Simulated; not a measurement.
# ZnPt (P4/mmm): further runs

Runs on ZnPt. Level: PBE. Tasks: single point.

All numbers are computed with an electronic-structure code; they aren't measurements. Logs are shortened: lines on timing, memory, paths and dates and some standing lists are left out, and cuts for length are marked.

### Step 1. The crystal as given

It takes space group P4/mmm (No. 123, tetragonal). Conventional cell: a = 2.864 Å, b = 2.864 Å, c = 3.510 Å, α = 90.00°, β = 90.00°, γ = 90.00°. Around Pt (site symmetry 4/mmm) lie 8 Zn at 2.68 Å and 4 Pt at 2.86 Å. Zn (site symmetry 4/mmm) has 8 Pt at 2.68 Å and 4 Zn at 2.86 Å as nearest neighbours.

### Step 2. Single point, PBE, 13.53 Å³/atom (volume scaled by 0.94)

Input file input.yaml:

```yaml
crystal:
  lattice:
    - [2.8055346154, 0.0, 0.0]
    - [0.0, 2.8055346154, 0.0]
    - [0.0, 0.0, 3.4383472416]
  atoms:
    - { symbol: Pt, position: [0.0, 0.0, 0.0] }
    - { symbol: Zn, position: [0.5, 0.5, 0.5] }
kpoints:
  mp_grid: { grid: [9, 9, 8] }
scf:
  occupations: { method: fermi_dirac, width: 0.05 }
hamiltonian:
  xc: pbe
  pseudopotentials: { kind: all_electron, lapw: { basis_error: 0.0005 } }
output:
  forces: true
  stress: true
  eigenvalues: true
```

Potentials or basis: all-electron LAPW, scalar-relativistic.

Launch:

```sh
> dft run input.yaml --threads 1 --pin off --max-ram 3072MiB --backend cpu --events-out ev --progress --plain --runs-dir out
```

What it wrote:

```text
Warning: RAYON_NUM_THREADS=1 ignored (pool sized by the plan → 1); use --threads N
LAPW: plane waves up to 9.069 Å⁻¹, error target 5.0e-4 eV per atom; small_component_spin mean_spin; Zn in spheres of 1.282 Å, 20 of its electrons in bands, Dirac shells []; Pt in spheres of 1.343 Å, 42 of its electrons in bands, Dirac shells [] (how accurate: hamiltonian.pseudopotentials.lapw.basis_error, Limitations)
Engine: dft, x86_64-unknown-linux-gnu
Pseudopotentials: kind: all_electron
Pseudopotential: Pt, LAPW, valence charge 42, lapw/all_electron/scalar/gaussian/Pt, Koelling and Harmon's equation, gaussian nucleus
Pseudopotential: Zn, LAPW, valence charge 20, lapw/all_electron/scalar/gaussian/Zn, Koelling and Harmon's equation, gaussian nucleus
Functional definition: PBE
  parameter kappa = 0.804
  parameter beta = 0.06672455060314922
  exchange = pbe_x(kappa = kappa, mu = beta*pi^2/3)
  correlation = pbe_c(beta = beta)
Crystal: 2 atoms, lattice volume = 27.063 Å³
Basis set: ecut = 313.3517565307102 eV, 345 PW (Γ), exchange–correlation at level 2
Bands: 38, of which v1, the nominal top of the filled ones, is band 31 counted from 1 (30 counted from 0)
Symmetry: 16 space group operations
Space group: P4/mmm (ITA 123), of the structure as read, at distance tolerance 3.0e-5 Å
k-points: 75 of 648
Non-local potential: Pt, projectors of the file, none
Non-local potential: Zn, projectors of the file, none
Initial density: superposition of atomic densities (chi_scale 0.1, normalization cell, long waves kept (reshape's long-wave potential 0.00 eV rms))
Initial wavefunctions: plane waves of lowest kinetic energy (no species holds an atomic orbital)
Functional: x = pbe(κ = 0.804, μ = 0.2195149727645171), c = pbe(β = 0.06672455060314922)
iter 1 solved again at ethr=1.69e-4 eV; its pass at ethr=1.00e-1 eV (dr2=1.05e-1 eV) is discarded
SCF iter   1: F=—  HF=-549831.715074 eV  |F-HF|=—  |Δ(HF+E_count)|=         —  Δρ=2.76e-2  dr2=1.05e-1  ethr=1.69e-4  ⟨swp⟩=3.0  Hψ=18264  notcnv=0
preconditioner: auto → Kerker (q_TF=auto, 3.133 Å⁻¹)  [metal: Δε(μ)=0.033 eV  Ē_g=15.264 eV  σ=0.050 eV  W_gap=0.16  n_scr=14 (ndim 8)  ℏωp=33.5 eV  f_vac=0.000  D(μ)=0.75/eV (n_scr^D=2)]
SCF iter   2: F=—  HF=-549831.448216 eV  |F-HF|=—  |Δ(HF+E_count)|=   2.67e-1  Δρ=1.20e-2  dr2=6.39e-2  ethr=1.69e-4  ⟨swp⟩=2.2  Hψ=8698  notcnv=0
SCF iter   3: F=—  HF=-549831.379870 eV  |F-HF|=—  |Δ(HF+E_count)|=   6.83e-2  Δρ=1.10e-2  dr2=4.17e-2  ethr=1.03e-4  ⟨swp⟩=2.0  Hψ=8245  notcnv=0
SCF iter   4: F=—  HF=-549831.370284 eV  |F-HF|=—  |Δ(HF+E_count)|=         —  Δρ=5.58e-3  dr2=8.94e-3  ethr=6.73e-5  ⟨swp⟩=2.0  Hψ=8419  notcnv=0
the basis was enlarged: its passes take 443.0 KiB over the memory plan, 1 of 1 planned eigensolver slots
SCF iter   5: F=—  HF=-549831.364919 eV  |F-HF|=—  |Δ(HF+E_count)|=   5.37e-3  Δρ=4.12e-3  dr2=7.97e-3  ethr=1.44e-5  ⟨swp⟩=2.0  Hψ=8171  notcnv=0
SCF iter   6: F=—  HF=-549831.364290 eV  |F-HF|=—  |Δ(HF+E_count)|=   6.30e-4  Δρ=1.51e-3  dr2=1.03e-3  ethr=1.29e-5  ⟨swp⟩=2.0  Hψ=7869  notcnv=0
iter 7 solved again at ethr=9.79e-8 eV; its pass at ethr=1.66e-6 eV (dr2=6.07e-5 eV) is discarded
SCF iter   7: F=—  HF=-549831.363853 eV  |F-HF|=—  |Δ(HF+E_count)|=   4.36e-4  Δρ=4.64e-4  dr2=6.07e-5  ethr=9.79e-8  ⟨swp⟩=2.0  Hψ=13960  notcnv=0
SCF iter   8: F=—  HF=-549831.363853 eV  |F-HF|=—  |Δ(HF+E_count)|=   3.44e-7  Δρ=1.68e-4  dr2=8.95e-6  ethr=9.79e-8  ⟨swp⟩=2.0  Hψ=8171  notcnv=0
SCF iter   9: F=—  HF=-549831.363852 eV  |F-HF|=—  |Δ(HF+E_count)|=   1.17e-6  Δρ=5.82e-5  dr2=1.23e-6  ethr=1.44e-8  ⟨swp⟩=2.0  Hψ=8171  notcnv=0
SCF iter  10: F=—  HF=-549831.363852 eV  |F-HF|=—  |Δ(HF+E_count)|=   2.06e-8  Δρ=2.14e-5  dr2=1.24e-7  ethr=1.98e-9  ⟨swp⟩=2.0  Hψ=8171  notcnv=0
SCF iter  11: F=-549831.363852 eV  HF=-549831.363852 eV  |F-HF|=8.85e-9  |Δ(HF+E_count)|=   1.80e-8  Δρ=5.58e-6  dr2=7.49e-9  ethr=2.00e-10  ⟨swp⟩=2.0  Hψ=8171  notcnv=0
SCF 1 converged in 11 iterations: F = -549831.363852 eV  dr2 = 7.49e-9
SCF converged after 11 iterations
Free energy (F): -549831.363852 eV
Harris-Foulkes:  -549831.363852 eV  (|F-HF|=8.85e-9)
Internal energy: -549831.360113 eV  (E = F + TS)
E sigma→0 (E₀):  -549831.361982 eV
Entropy (-TS):   -0.003739 eV (-1.869 meV/atom)
Fermi energy:    24.138154 eV
--- Per-component energies (eV) ---
  E_band       = -3838.176965
  E_kinetic    = 618669.627468
  E_xc         = -11647.115624
  E_electrostatic = -1156853.871957  (all electrons and nuclei)
  E_smearing   = -0.003739  (= −TS)
  E_closure    = 0.000000  (closes the sum)
  E_atoms      = -549823.132737  (free atoms, spherical and without spin; not in F)
  Σ components = -549831.363852   (vs F -549831.363852, Δ=0.00e0)
  Basis errors (estimates in eV, not in F): energy 1.3e-4 per atom: plane waves 1.1e-4 (5.5e-5 summed), levels above the bands 1.6e-151, relativity 1.5e-8, radial functions 2.1e-5, core shells 2.8e-7; eigenvalues (radial functions only) 5.9e-6; not estimated: angular momenta, meshes, grids; target (lapw.basis_error) 5.0e-4; muffin-tin radii Zn 1.282 Å, Pt 1.343 Å
--- Forces (eV/Å), atoms counted from 1 ---
  atom   1  Pt    -0.00000000     0.00000000     0.00000000
  atom   2  Zn     0.00000000     0.00000000     0.00000000
  max |Σ_I F_I| component: 1.18e-30 eV/Å
--- Stress (GPa, compression-positive) ---
       16.858850       0.000000       0.000000
        0.000000      16.858850       0.000000
        0.000000       0.000000      14.912026
  P = ⅓ Tr σ = 16.2099 GPa (162.099 kbar)
--- Band table (eV; the first three rows and the last of 75) ---
  k-point 0: bands = ["-279.0700", "-279.0672", "-279.0632", "-279.0632", "-279.0143", "-101.9413", "-74.3028", "-56.1090", "-56.1090", "-56.0874", "-42.8122", "-42.8076", "-42.8076", "-42.8046", "-42.7748", "-42.7707", "-42.7707", "-28.5580", "-28.4529", "-28.4529", "13.1391", "16.0280", "16.1201", "17.0020", "17.0020", "17.2778", "19.2004", "19.8931", "22.5301", "22.5301", "23.1357", "26.5253", "32.6959", "32.6959", "33.6723", "39.6393", "40.3036", "41.4812"]
  k-point 1: bands = ["-279.0700", "-279.0672", "-279.0632", "-279.0632", "-279.0143", "-101.9413", "-74.3027", "-56.1090", "-56.1090", "-56.0875", "-42.8122", "-42.8076", "-42.8076", "-42.8046", "-42.7748", "-42.7707", "-42.7707", "-28.5613", "-28.4527", "-28.4527", "13.3803", "16.0923", "16.1702", "17.0205", "17.0205", "17.2859", "19.1422", "19.8045", "22.3634", "22.3634", "23.1231", "25.4692", "33.1727", "33.1727", "35.1199", "38.6910", "40.1434", "42.7086"]
  k-point 2: bands = ["-279.0700", "-279.0672", "-279.0632", "-279.0632", "-279.0143", "-101.9413", "-74.3026", "-56.1090", "-56.1090", "-56.0876", "-42.8122", "-42.8076", "-42.8076", "-42.8047", "-42.7748", "-42.7707", "-42.7707", "-28.5693", "-28.4524", "-28.4524", "14.0767", "16.2476", "16.3003", "17.0680", "17.0680", "17.3054", "18.9923", "19.4527", "21.9879", "21.9879", "23.0924", "23.6711", "34.4734", "34.4734", "37.5579", "38.0091", "39.7818", "42.9751"]
  k-point 74: bands = ["-279.0700", "-279.0672", "-279.0632", "-279.0632", "-279.0143", "-101.9402", "-74.2840", "-56.1180", "-56.1180", "-56.0864", "-42.8111", "-42.8092", "-42.8092", "-42.8040", "-42.7752", "-42.7704", "-42.7704", "-28.6485", "-28.6483", "-28.5373", "16.5131", "16.6811", "16.7166", "17.3512", "17.4850", "18.0655", "18.4823", "18.7368", "22.7105", "24.0183", "27.1935", "28.0446", "28.8702", "29.9006", "31.5196", "32.5742", "32.6441", "35.0527"]
```

Run time: 17 s. Hardware: 1 thread of Intel Xeon 6975P-C (Granite Rapids), shared host; peak memory 0.5 GiB.

What came out:

```
Free energy            : -549831.3639 eV
Pressure               : 16.2 GPa
Band gap on the k mesh : none (metal or under the smearing width)
```

### Step 3. Single point, PBE, 13.82 Å³/atom (volume scaled by 0.96)

input.yaml: that of step 2 with these lines changed.

```diff
@@ -2,5 +2,5 @@
   lattice:
-    - [2.8055346154, 0.0, 0.0]
-    - [0.0, 2.8055346154, 0.0]
-    - [0.0, 0.0, 3.4383472416]
+    - [2.8252925524, 0.0, 0.0]
+    - [0.0, 2.8252925524, 0.0]
+    - [0.0, 0.0, 3.4625617524]
   atoms:
```

Potentials or basis: all-electron LAPW, scalar-relativistic.

Launch:

```sh
> dft run input.yaml --threads 1 --pin off --max-ram 3072MiB --backend cpu --events-out ev --progress --plain --runs-dir out
```

Run time: 16 s. Hardware: 1 thread of Intel Xeon 6975P-C (Granite Rapids), shared host; peak memory 0.5 GiB.

It converged, with:

```yaml
Free_energy: -549831.4127 eV
Pressure: 11.1 GPa
Band_gap_on_the_k_mesh: none (metal or under the smearing width)
```

### Step 4. Single point, PBE, 14.11 Å³/atom (volume scaled by 0.98)

input.yaml: that of step 3 with these lines changed.

```diff
@@ -2,5 +2,5 @@
   lattice:
-    - [2.8252925524, 0.0, 0.0]
-    - [0.0, 2.8252925524, 0.0]
-    - [0.0, 0.0, 3.4625617524]
+    - [2.8447779443, 0.0, 0.0]
+    - [0.0, 2.8447779443, 0.0]
+    - [0.0, 0.0, 3.4864422432]
   atoms:
```

Launch:

```sh
> dft run input.yaml --threads 1 --pin off --max-ram 3072MiB --backend cpu --events-out ev --progress --plain --runs-dir out
```

It took 13 s on 1 thread of Intel Xeon 6975P-C (Granite Rapids), shared host; peak memory 0.49 GiB.

It converged, with:

- Free energy: -549831.4443 eV
- Pressure: 6.6 GPa
- Band gap on the k mesh: none (metal or under the smearing width)

### Step 5. Single point, PBE, 14.40 Å³/atom

input.yaml: that of step 4 with these lines changed.

```diff
@@ -2,5 +2,5 @@
   lattice:
-    - [2.8447779443, 0.0, 0.0]
-    - [0.0, 2.8447779443, 0.0]
-    - [0.0, 0.0, 3.4864422432]
+    - [2.864, 0.0, 0.0]
+    - [0.0, 2.864, 0.0]
+    - [0.0, 0.0, 3.51]
   atoms:
```

Launch:

```sh
> dft run input.yaml --threads 1 --pin off --max-ram 3072MiB --backend cpu --events-out ev --progress --plain --runs-dir out
```

Wall time 14 s (1 thread of Intel Xeon 6975P-C (Granite Rapids), shared host); peak memory 0.49 GiB.

Results (log left out):

```yaml
Free_energy: -549831.4606 eV
Pressure: 2.6 GPa
Band_gap_on_the_k_mesh: none (metal or under the smearing width)
```

### Step 6. Single point, PBE, 14.68 Å³/atom (volume scaled by 1.02)

input.yaml: that of step 5 with these lines changed.

```diff
@@ -2,5 +2,5 @@
   lattice:
-    - [2.864, 0.0, 0.0]
-    - [0.0, 2.864, 0.0]
-    - [0.0, 0.0, 3.51]
+    - [2.8829674402, 0.0, 0.0]
+    - [0.0, 2.8829674402, 0.0]
+    - [0.0, 0.0, 3.5332457106]
   atoms:
```

Potentials or basis: all-electron LAPW, scalar-relativistic.

Launch:

```sh
> dft run input.yaml --threads 1 --pin off --max-ram 3072MiB --backend cpu --events-out ev --progress --plain --runs-dir out
```

Run time: 16 s. Hardware: 1 thread of Intel Xeon 6975P-C (Granite Rapids), shared host; peak memory 0.5 GiB.

Results (log left out):

```
Free energy            : -549831.4634 eV
Pressure               : -1.0 GPa
Band gap on the k mesh : none (metal or under the smearing width)
```

### Step 7. Single point, PBE, 14.97 Å³/atom (volume scaled by 1.04)

input.yaml: that of step 6 with these lines changed.

```diff
@@ -2,5 +2,5 @@
   lattice:
-    - [2.8829674402, 0.0, 0.0]
-    - [0.0, 2.8829674402, 0.0]
-    - [0.0, 0.0, 3.5332457106]
+    - [2.9016885325, 0.0, 0.0]
+    - [0.0, 2.9016885325, 0.0]
+    - [0.0, 0.0, 3.5561895074]
   atoms:
```

Launch:

```sh
> dft run input.yaml --threads 1 --pin off --max-ram 3072MiB --backend cpu --events-out ev --progress --plain --runs-dir out
```

Run time: 17 s. Hardware: 1 thread of Intel Xeon 6975P-C (Granite Rapids), shared host; peak memory 0.49 GiB.

Results (log left out):

| Item | Value |
| --- | --- |
| Free energy | -549831.4541 eV |
| Pressure | -4.1 GPa |
| Band gap on the k mesh | none (metal or under the smearing width) |

### Step 8. Single point, PBE, 15.26 Å³/atom (volume scaled by 1.06)

input.yaml: that of step 7 with these lines changed.

```diff
@@ -2,5 +2,5 @@
   lattice:
-    - [2.9016885325, 0.0, 0.0]
-    - [0.0, 2.9016885325, 0.0]
-    - [0.0, 0.0, 3.5561895074]
+    - [2.9201711234, 0.0, 0.0]
+    - [0.0, 2.9201711234, 0.0]
+    - [0.0, 0.0, 3.5788410067]
   atoms:
```

Launch:

```sh
> dft run input.yaml --threads 1 --pin off --max-ram 3072MiB --backend cpu --events-out ev --progress --plain --runs-dir out
```

It took 21 s on 1 thread of Intel Xeon 6975P-C (Granite Rapids), shared host; peak memory 0.49 GiB.

Results (log left out):

| Property | Result |
| --- | --- |
| Free energy | -549831.4343 eV |
| Pressure | -6.9 GPa |
| Band gap on the k mesh | none (metal or under the smearing width) |
